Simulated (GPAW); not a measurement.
# AlP (F-43m) in GPAW: reference runs

How does AlP come out in PBE? The cell is run as given.

Everything below comes from runs of GPAW 26.7.0. Logs are shortened: lines on timing, memory, paths and dates and some standing lists are left out, and cuts for length are marked. The log counts tension as positive stress, the text compression.

**What was measured.**

A printed reference work, data compilation reports, for a bulk crystal of AlP at 4.2 K: band gap 2.505 eV (indirect).

The results are compared with them further down.

## 1. The crystal as given

The structure is cubic, space group F-43m (No. 216). The conventional cell has a = 5.451 Å, b = 5.451 Å, c = 5.451 Å, α = 90.00°, β = 90.00°, γ = 90.00°. P (site symmetry -43m) is surrounded by 4 Al at 2.36 Å. Around Al (site symmetry -43m) lie 4 P at 2.36 Å.

## 2. Single point, PBE

Contents of run.py:

```python
from ase import Atoms
from ase.dft.bandgap import bandgap
from ase.io import write
from ase.units import Bohr, GPa
from gpaw import GPAW, PW
from gpaw.elf import elf_from_dft_calculation

atoms = Atoms(['P', 'Al'],
              cell=[[0.0, 2.7255, 2.7255],
                    [2.7255, 0.0, 2.7255],
                    [2.7255, 2.7255, 0.0]],
              scaled_positions=[[0.75, 0.75, 0.75],
                                [0.0, 0.0, 0.0]],
              pbc=True)

calc = GPAW(mode=PW(600),
            xc='PBE',
            kpts={'size': (8, 8, 8), 'gamma': True},
            occupations={'name': 'fermi-dirac', 'width': 0.05},
            nbands=11,
            convergence={'density': 1e-05, 'energy': 1e-05},
            maxiter=150,
            txt='gpaw.txt')
atoms.calc = calc
energy = atoms.get_potential_energy()
forces = atoms.get_forces()
stress = atoms.get_stress()
calc.write('gs.gpw')
write('result.traj', atoms)
print(f'Energy: {energy:.6f} eV')
print('Forces (eV/A):')
print(forces.round(4))
print('Stress (GPa):', (stress / GPa).round(3))
print('Fermi level:', round(calc.get_fermi_level(), 4), 'eV')
print(f'Gap: {bandgap(calc)[0]:.4f} eV, direct: {bandgap(calc, direct=True)[0]:.4f} eV')

# fields on the real-space grid
write('density.cube', atoms, data=calc.get_pseudo_density() * Bohr**3)
write('potential.cube', atoms, data=calc.get_electrostatic_potential())
write('elf.cube', atoms, data=elf_from_dft_calculation(calc).data)
```

Potentials or basis: GPAW PAW data sets (gpaw-data 1.2.1), pw.

On the command line:

```console
> OMP_NUM_THREADS=1 python run.py
```

gpaw.txt:

```text
__  _  _
 | _ |_)|_||  |
 |__||  | ||/\| - 26.7.0

Input parameters:
  mode=PW(ecut=600.0),
  convergence={'density': 1e-05, 'energy': 1e-05},
  kpts=MonkhorstPack(size=(8, 8, 8), gamma=True),
  maxiter=150,
  nbands=11,
  occupations=Occupations(name='fermi-dirac', width=0.05),
  xc=XC(name='PBE')

Diagonalizing LCAO Hamiltonian
Converting LCAO to pw mode

                    P

       Al

Atoms  # Å, Bohr magnetons
|   | symbol |        x |        y |        z |    initial magnetic moments |
|---|--------|----------|----------|----------|-----------------------------|
| 0 |      P | 4.088250 | 4.088250 | 4.088250 | ( 0.0000,  0.0000,  0.0000) |
| 1 |     Al | 0.000000 | 0.000000 | 0.000000 | ( 0.0000,  0.0000,  0.0000) |

Unit cell  # Å
| periodic |        x |        y |        z |  lengths |    angles |
|----------|----------|----------|----------|----------|-----------|
|      yes | 0.000000 | 2.725500 | 2.725500 | 3.854439 | 60.000000 |
|      yes | 2.725500 | 0.000000 | 2.725500 | 3.854439 | 60.000000 |
|      yes | 2.725500 | 2.725500 | 0.000000 | 3.854439 | 60.000000 |

Number of symmetries: 24
Symmetry operations  # r_c * U_cc + t_c -> r_c
|    | kind |            matrix            |
|----|------|------------------------------|
|  0 |  E   |  1, 0, 0,  0, 1, 0,  0, 0, 1 |
|  1 |  σ   |  1, 0, 0,  0, 0, 1,  0, 1, 0 |
|  2 |  σ   |  1, 0,-1,  0, 1,-1,  0, 0,-1 |
|  3 |  C3  |  1, 0,-1,  0, 0,-1,  0, 1,-1 |
|  4 |  C3  |  1,-1, 0,  0,-1, 1,  0,-1, 0 |
|  5 |  σ   |  1,-1, 0,  0,-1, 0,  0,-1, 1 |
|  6 |  σ   |  0, 1, 0,  1, 0, 0,  0, 0, 1 |
|  7 |  C3  |  0, 1, 0,  0, 0, 1,  1, 0, 0 |
|  8 |  C2  |  0, 1,-1,  1, 0,-1,  0, 0,-1 |
|  9 |  S4  |  0, 1,-1,  0, 0,-1,  1, 0,-1 |
| 10 |  C3  |  0, 0, 1,  1, 0, 0,  0, 1, 0 |
| 11 |  σ   |  0, 0, 1,  0, 1, 0,  1, 0, 0 |
| 12 |  S4  |  0, 0,-1,  1, 0,-1,  0, 1,-1 |
| 13 |  C3  |  0, 0,-1,  0, 1,-1,  1, 0,-1 |
| 14 |  S4  |  0,-1, 1,  1,-1, 0,  0,-1, 0 |
| 15 |  C2  |  0,-1, 1,  0,-1, 0,  1,-1, 0 |
| 16 |  C3  |  0,-1, 0,  1,-1, 0,  0,-1, 1 |
| 17 |  S4  |  0,-1, 0,  0,-1, 1,  1,-1, 0 |
| 18 |  S4  | -1, 1, 0, -1, 0, 1, -1, 0, 0 |
| 19 |  C3  | -1, 1, 0, -1, 0, 0, -1, 0, 1 |
| 20 |  C3  | -1, 0, 1, -1, 1, 0, -1, 0, 0 |
| 21 |  S4  | -1, 0, 1, -1, 0, 0, -1, 1, 0 |
| 22 |  σ   | -1, 0, 0, -1, 1, 0, -1, 0, 1 |
| 23 |  C2  | -1, 0, 0, -1, 0, 1, -1, 1, 0 |

BZ-sampling:
  Number of BZ points: 512
  Number of IBZ points: 29

  Monkhorst-Pack size: [8, 8, 8]
  Monkhorst-Pack shift: [0.0625, 0.0625, 0.0625]

K-points  # in reciprocal-cell coordinates
|     |                                coordinates |     weight |
|-----|--------------------------------------------|------------|
|   0 | (  0.00000000,   0.00000000,   0.00000000) | 0.00195312 |
|   1 | (  0.12500000,   0.12500000,   0.00000000) | 0.01171875 |
|   2 | (  0.12500000,   0.12500000,   0.12500000) | 0.01562500 |
|   3 | (  0.25000000,   0.12500000,   0.12500000) | 0.02343750 |
|   4 | (  0.25000000,   0.25000000,   0.00000000) | 0.01171875 |
|   5 | (  0.25000000,   0.25000000,   0.12500000) | 0.04687500 |
|   6 | (  0.25000000,   0.25000000,   0.25000000) | 0.01562500 |
|   7 | (  0.37500000,   0.25000000,  -0.37500000) | 0.04687500 |
|   8 | (  0.37500000,   0.25000000,   0.12500000) | 0.04687500 |
|   9 | (  0.37500000,   0.25000000,   0.25000000) | 0.04687500 |
| ... |                                            |            |
|  28 | (  0.50000000,   0.50000000,   0.50000000) | 0.00781250 |

Plane wave coefficients: 1365
Cutoff: 600.0 eV

Spin-components: 1 (collinear spins)
Bands:           11
Projectors:      10
Spin-degeneracy: 2
Datatype:        complex128

Density:
  Valence electrons: 8.0
  Components: 1
  Grid points: [24 24 24]
  Charge: 0.0  # |e|

Potential:
  Grid points: [24 24 24]

species:
  P:
    name:    Phosphorus
    Z:       15.0
    valence: 5
    core:    10
    charge:  0.0  # [|e|]
    compensation charges:
      type: gauss
      rc: 0.30  # [Å]
      lmax: 2
    cutoffs:
      filter: 1.69  # [Å]
      core: 1.81  # [Å]
    projectors
    | kind |    occ | energy [eV] | rcut [Å] |
    |------|--------|-------------|----------|
    |   3s |  2.000 |     -13.968 |    0.953 |
    |   3p |  3.000 |      -5.506 |    0.953 |
    |    s |        |      13.244 |    0.953 |
    |    p |        |      21.705 |    0.953 |
    |    d |        |       0.000 |    0.953 |

    Using partial waves for P as LCAO basis

  Al:
    name:    Aluminium
    Z:       13.0
    valence: 3
    core:    10
    charge:  0.0  # [|e|]
    compensation charges:
      type: gauss
      rc: 0.34  # [Å]
      lmax: 2
    cutoffs:
      filter: 1.91  # [Å]
      core: 2.36  # [Å]
    projectors
    | kind |    occ | energy [eV] | rcut [Å] |
    |------|--------|-------------|----------|
    |   3s |  2.000 |      -7.753 |    1.085 |
    |   3p |  1.000 |      -2.712 |    1.085 |
    |    s |        |      19.459 |    1.085 |
    |    p |        |      24.499 |    1.085 |
    |    d |        |       0.000 |    1.085 |

    Using partial waves for Al as LCAO basis

Reference energy: -15906.336924  # eV

eigensolver:
  PPCG
  Converge bands: occupied
  niter=2

density mixing:
  MSR1-Mixer
  Pratt-step length: 0.05
  Maximum mixing coefficient: 0.75
  Old densities: 10
  SVD Regularization: 0.005
  Good broyden scale: 1.0
  Trust region scale: 1.0
  Backstep threshold: 4.0
  History deletion threshold: 6.0
  Fourier metric: weight=20.0, sigma=0.015

occupation numbers:
  Fermi-Dirac:
    width: 0.0500  # eV

poisson solver:
  ecut: 4800.0  # eV

xc functional:
[... 9 lines left out ...]
|iter     | |      energy | eigst |  dens |
|---------|-|-------------|-------|-------|
|iter:   1| |  -10.567663 | -0.22 |       |
|iter:   2| |  -10.521377 | -2.33 | -0.78 |
|iter:   3| |  -10.323582 | -1.76 | -0.81 |
|iter:   4| |  -10.325423 | -3.28 | -1.48 |
|iter:   5| |  -10.325779 | -4.36 | -2.04 |
|iter:   6| |  -10.325816 | -5.84 | -2.76 |
|iter:   7| |  -10.325817c| -7.44c| -3.69 |
|iter:   8| |  -10.325817c| -8.63c| -4.20 |
|iter:   9| |  -10.325817c| -9.10c| -5.18c|

Converged in 9 steps
Energy contributions relative to reference atoms: (reference = -15906.336924)

Energy contributions:
  Kinetic:          15.286534
  Coulomb:         -13.372192
  Zero:             -0.021568
  External:          0.000000
  Xc:              -12.218591
  Entropy:          -0.000000
  Spinorbit:         0.000000
  ----------------------------
  Free energy:     -10.325817
  Extrapolated:    -10.325817

dipole moment: (-6.415579, -6.415579, -6.415579)  # |e|*Ang

Fermi level: 5.090
Eigenvalues  # (at kpt = [0.000, 0.000, 0.000])
| band index |      eig [eV] | occ [0-2] |
|------------|---------------|-----------|
|          0 |        -7.239 |     2.000 |
|          1 |         4.297 |     2.000 |
|          2 |         4.297 |     2.000 |
|          3 |         4.297 |     2.000 |
|          4 |         7.640 |     0.000 |
|          5 |         8.861 |     0.000 |
|          6 |         8.861 |     0.000 |
|          7 |         8.861 |     0.000 |
|          8 |        13.108 |     0.000 |
|          9 |        13.108 |     0.000 |
|         10 |        14.649 |     0.000 |

Gap: 1.567 eV
Transition (v -> c):
  (s=0, k=0, n=3, [0.00, 0.00, 0.00]) -> (s=0, k=24, n=4, [0.50, 0.50, 0.00])
Direct/indirect transitions are different
Direct gap: 3.343 eV
Transition at: (s=0, k=0, n=3, [0.00, 0.00, 0.00])

Forces  # eV/Ang
|        x |        y |        z |
|----------|----------|----------|
| -0.00000 |  0.00000 | -0.00000 |  # P    0
| -0.00000 | -0.00000 |  0.00000 |  # Al   1

Stress tensor  # eV/Ang^3
|         x |         y |         z |
|-----------|-----------|-----------|
| -0.018431 | -0.000000 |  0.000000 |
| -0.000000 | -0.018431 |  0.000000 |
|  0.000000 |  0.000000 | -0.018431 |

# Writing to gs.gpw (mode='')
```

stdout:

```text
Energy: -10.325817 eV
Forces (eV/A):
[[-0.  0. -0.]
 [-0. -0.  0.]]
Stress (GPa): [-2.953 -2.953 -2.953  0.     0.    -0.   ]
Fermi level: 5.0901 eV
Gap: 1.5670 eV, direct: 3.3432 eV
```

Wall time 9.5 s (1 thread of Intel Xeon Platinum 8559C (Emerald Rapids), shared host); peak memory 0.15 GiB.

What came out:

| Property | Result |
| --- | --- |
| Free energy | -10.3258 eV |
| Pressure | 3.0 GPa |
| Band gap on the k mesh | 1.57 eV, indirect (least direct gap 3.34 eV) |

## 3. How close it comes

Step 2. Against the measured gap of AlP, 2.505 eV (indirect; 4.2 K; a printed reference work, data compilation), the calculated 1.57 eV is off by -0.94 eV. The value is that of PBE on a finite k mesh, which can miss the band edges, without temperature or zero-point motion. Semilocal functionals fall short of measured gaps as a rule.
